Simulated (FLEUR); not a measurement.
# MnPt3 under changes of volume

One of the cells (14.830 Å³/atom); the others are scaled copies at fixed shape and fractional positions:

```xyz
4
Lattice="3.9000 0.0000 0.0000 0.0000 3.9000 0.0000 0.0000 0.0000 3.9000" Properties=species:S:1:pos:R:3 pbc="T T T"
Pt    1.9500    1.9500    0.0000
Pt    1.9500    0.0000    1.9500
Pt    0.0000    1.9500    1.9500
Mn    0.0000    0.0000    0.0000
```

| Property | Result |
| --- | --- |
| Program | FLEUR MaX-R8.1 (later development tree) |
| Functional | LDA |
| Potentials or basis | all-electron |
| Basis | FLAPW |
| Kmax | 4.19 1/bohr |
| k mesh | 7 × 7 × 7 |
| Occupations | fermi-dirac, width 0.05 eV |
| Spin | collinear spin, ferromagnetic start |
| Starting moments | [0.0, 0.0, 0.0, 4.0] μB |

```tsv
volume (Å³/atom)	energy over the lowest point (meV/atom)	moment (μB per cell)
13.940	3.54	4.10
14.237	0.00	4.12
14.830	22.25	4.16
15.423	76.91	4.17
15.720	?	?
```

Task: What does the run at 15.720 Å³/atom give?

Result: Energy over the lowest point 113.92 meV/atom; moment 4.18 μB per cell.

Worked out: A Birch-Murnaghan fit of order 2 (a polynomial in V^(-2/3)) to the other rows has its minimum at 14.19 Å³/atom with B0 = V·E''(V) = 263 GPa. It gives 114.61 meV/atom at 15.720 Å³/atom, against the run's 113.92. A parabola through the other rows of the moment, of slope -0.0142 μB per Å³/atom there, extrapolates to 4.17 μB, against the run's 4.18.

Energies are extrapolated to zero smearing.

Cost: 5 timed runs behind this (LDA equation of state; inputs of 4 atoms) needed 3.5 to 4.3 min of wall time each (median 4.1 min), on one thread of Arm Neoverse V2. Launch command: `inpgen -f crystal.txt -profile fastHighL; fleur_MPI`. The hosts were shared with other jobs.
